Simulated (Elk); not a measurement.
**W: eigenvalues along the path**

```
W
1.0
    -1.58516    1.58516    1.53760
     1.58516   -1.58516    1.53760
     1.58516    1.58516   -1.53760
W
1
Cartesian
  0.0000 0.0000 0.0000
```

Structure from Materials Project entry mp-91 (possibly hypothetical), not relaxed further. The listed cell was then made from it by scaling, straining or moving an atom.

Spin–orbit coupling is left out, though it moves levels of the heavy atoms by tenths of an eV or more.

Computed with DFT, PBE, all-electron APW+lo, Dirac cores, scalar-relativistic bands in Elk 11.2.3 with local patches.

Settings: a Γ-centred 13×13×13 k mesh, Fermi–Dirac smearing of 0.0544 eV, R·Kmax = 8 on the mean sphere radius, lmax = 10, no spin polarisation; no run of a second program bears this one out, and levels, gaps and moments can depend on Elk's basis and start.

Path points, in fractions of the reciprocal vectors: Γ (0.000, 0.000, 0.000), X (0.000, 0.000, 0.500), M (-0.500, 0.500, 0.500), Z (0.485, 0.485, -0.485), Z0 (-0.485, 0.515, 0.485), P (0.250, 0.250, 0.250). Levels in eV from the Fermi level; bands 12 to 19, counted from the lowest band of the run. The gap is zero.

```
# k(1/Å) point b12 b13 b14 b15 b16 b17 b18 b19
0.000 Γ -9.83 -1.61 -1.17 -1.17 1.96 2.54 14.31 14.31
0.280 - -9.35 -1.65 -1.45 -0.70 1.56 2.51 14.71 15.45
0.561 - -8.11 -2.09 -1.94 0.67 1.20 2.50 15.10 17.01
0.841 - -6.86 -2.78 -1.91 1.51 2.63 2.74 13.85 15.16
1.121 - -6.48 -3.28 -0.61 1.89 2.87 5.05 12.24 12.51
1.401 X -6.50 -3.45 0.57 1.80 3.01 6.29 11.31 11.57
1.682 - -6.09 -2.96 -0.96 0.95 4.54 6.19 11.11 13.19
1.962 - -5.25 -3.02 -1.54 -0.11 5.91 6.45 10.68 15.42
2.242 - -5.21 -4.69 0.67 0.76 5.60 7.63 10.07 13.35
2.523 - -5.79 -5.77 3.36 3.37 5.36 8.05 9.17 10.81
2.803 M -6.14 -6.06 5.27 5.27 5.40 8.13 8.13 8.96
3.133 - -5.73 -5.61 3.22 3.37 4.62 6.34 11.03 11.60
3.463 - -4.75 -4.68 0.88 1.14 3.11 3.90 15.44 15.99
3.794 - -5.39 -3.04 -0.67 -0.35 1.44 3.35 14.74 19.47
4.124 - -7.41 -1.43 -1.06 -0.96 0.04 3.31 16.45 17.85
4.454 - -9.16 -1.62 -1.20 -0.86 1.09 2.74 15.40 15.46
4.785 Γ -9.83 -1.61 -1.17 -1.17 1.96 2.54 14.31 14.31
5.115 - -9.16 -1.30 -1.30 -1.29 1.56 2.40 15.51 15.51
5.446 - -7.40 -1.35 -1.35 -0.56 -0.37 3.45 17.18 17.84
5.776 - -5.32 -2.72 -0.85 -0.85 1.07 4.10 14.52 19.80
6.107 - -4.49 -4.45 0.47 0.47 2.82 4.45 16.12 16.28
6.437 - -5.65 -5.31 2.65 2.65 4.48 6.61 11.77 11.77
6.767 Z -6.13 -6.04 5.13 5.13 5.38 8.29 8.29 8.88
7.113 - -5.61 -5.35 2.11 2.33 5.47 8.40 9.76 11.24
7.458 - -5.03 -3.67 -1.05 0.05 5.83 7.53 10.59 14.07
7.803 - -5.89 -3.15 -1.23 1.01 5.38 6.21 11.21 13.85
8.148 - -6.50 -3.89 0.82 2.28 3.39 6.37 11.44 11.56
8.493 - -5.89 -3.15 -1.23 1.01 5.38 6.21 11.21 13.85
8.838 - -5.03 -3.67 -1.05 0.05 5.83 7.53 10.59 14.07
9.183 - -5.61 -5.35 2.11 2.33 5.47 8.40 9.76 11.24
9.529 Z0 -6.13 -6.04 5.13 5.13 5.38 8.29 8.29 8.88
9.589 M -6.14 -6.06 5.27 5.27 5.40 8.13 8.13 8.96
10.990 X -6.50 -3.45 0.57 1.80 3.01 6.29 11.31 11.57
11.246 - -6.08 -3.52 -0.04 1.98 3.04 7.08 10.61 12.10
11.501 - -4.96 -3.63 -1.24 2.49 3.11 8.80 9.08 13.24
11.757 - -3.61 -3.56 -2.35 3.14 3.19 7.58 10.78 13.32
12.012 P -3.15 -3.15 -2.94 3.22 3.49 6.90 12.28 12.61
```

Time and hardware: the Elk run behind this took 60 s of wall time on one thread of Arm Neoverse N1. Launch command: `OMP_NUM_THREADS=1 elk`. The host was shared with other jobs.
